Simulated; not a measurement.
ZrSi: one atom moved along a line

Level of theory: DFT PBEsol, scalar-relativistic, plane waves, PAW. The runs took a 420 eV cutoff, a Γ-centred 14×14×12 mesh and Gaussian smearing (0.15 eV). No spin polarisation. Energies are free energies at this smearing, counted from the undisturbed cell; pressure is positive in compression.

The starting cell (relaxed at this level; it needn't be the usual structure):

```
Zr Si
1.0
     1.86515   -4.94054    0.00000
     1.86515    4.94054    0.00000
     0.00000    0.00000    3.74170
Zr Si
2 2
Direct
  0.35475 0.64525 0.75000
  0.64525 0.35475 0.25000
  0.07858 0.92142 0.75000
  0.92142 0.07858 0.25000
```

Atom 1 (Zr) is moved by x along the Cartesian unit vector (0.000, 1.000, 0.000); the cell and all other atoms stay fixed. The cell is metallic on the mesh throughout.

```tsv
x (Å)	ΔE (meV/cell)	force along x on the moved atoms (eV/Å)	pressure (GPa)
-0.1000	53.9	1.07	0.7
-0.0333	6.0	0.36	0.2
0.0000	0.0	0.00	0.0
0.0667	?	-0.79	0.0
```

Task: Give the withheld values.

Result: ΔE (meV/cell) at x (Å) = 0.0667: 26.1.

Cost: 4 runs of about 3.8 core-minutes in all, on Arm Neoverse V1 (shared hosts).